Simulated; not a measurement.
AgPd, 6 atoms in the cell. The cell holds a slab with vacuum, 6 atoms: a = 2.814 Å, b = 2.814 Å, c = 26.697 Å, α = 90.00°, β = 90.00°, γ = 120.00°.  The cell isn't the ideal one: the (0 0 1) slab of AgPd, cut from the database cell, not relaxed.

```yaml
Program: an electronic-structure code
Task: electrostatic potential
Functional: PBE
Potentials_or_basis: built-in PAW
Cutoff: "420 eV (not typed: the program's choice for these potentials)"
k_mesh: 11 × 11 × 1
Occupations: fermi-dirac, width 0.05 eV
Spin: no spin polarisation
Boundary_along_the_surface_normal: isolated
Miller: "[0, 0, 1]"
Bulk_formula: AgPd
```

Potentials or basis: built-in PAW.

Launch:

```bash
$ dft run input.yaml --threads 4 --pin off --max-ram 11264MiB --backend cpu --events-out ev --progress --plain --runs-dir out
```

Hardware: 4 threads of Arm Neoverse V1, on a shared host.

**Question.** Estimate the wall time of this run.

**Answer.** Run time: 16 s on 4 threads of Arm Neoverse V1, with other jobs on the host, peak memory 0.86 GiB. Counts: scf iterations 8, plane waves 6373, k points 16, bands 67.
